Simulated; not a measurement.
## NbB2: convergence with k mesh

The system is NbB2.

```
CELL_PARAMETERS angstrom
3.08600 0.00000 0.00000
-1.54300 2.67255 0.00000
0.00000 0.00000 3.30600
ATOMIC_POSITIONS crystal
Nb 0.00000 0.00000 0.00000
B 0.66667 0.33333 0.50000
B 0.33333 0.66667 0.50000
```

```yaml
Program: an electronic-structure code
Task: convergence study
Functional: LDA
Potentials_or_basis: built-in PAW
Cutoff: "420 eV (not typed: the program's choice for these potentials)"
k_mesh: 3 × 3 × 3
Occupations: gaussian, width 0.05 eV
Spin: no spin polarisation
```

These are the settings of the first run; the series varies k mesh, with any setting tied to it.

Hardware: 2 threads of Intel(R) Xeon(R) Processor @ 2.50GHz (Skylake/Cascade Lake), on a shared host.

```csv
k mesh,"energy less the tightest run, at zero smearing (meV/atom)",pressure (GPa),SCF cycles,CPU time (s),peak memory (GiB)
3 × 3 × 3,180.49,-1.17,6,1.2,0.28
4 × 4 × 3,69.69,-3.45,6,1.2,0.28
5 × 5 × 4,-11.50,-5.34,6,1.5,0.28
6 × 6 × 5,17.23,-4.62,6,1.6,0.29
7 × 7 × 6,4.28,-4.90,6,2,0.29
9 × 9 × 7,-1.22,-5.04,6,2.6,0.3
11 × 11 × 9,-4.92,-5.12,6,3.8,0.33
14 × 14 × 11,-2.55,-5.05,6,6,0.35
16 × 16 × 13,0.00,-5.01,6,8.6,0.37
```

Against the tightest run, the pressure stays within 0.1 GPa from 14 × 14 × 11 on. Not settled before the last step: the energy (to 1 meV/atom). Meshes of other sizes hit other points, so gaps and Fermi surfaces needn't settle smoothly. The tightest run that finished is the yardstick and may itself not be fully converged.

Caveat, for the tightest run too: the PAW data sets come from PBE, with cores solved anew for the run's functional, which leaves a small shift of forces and pressure.
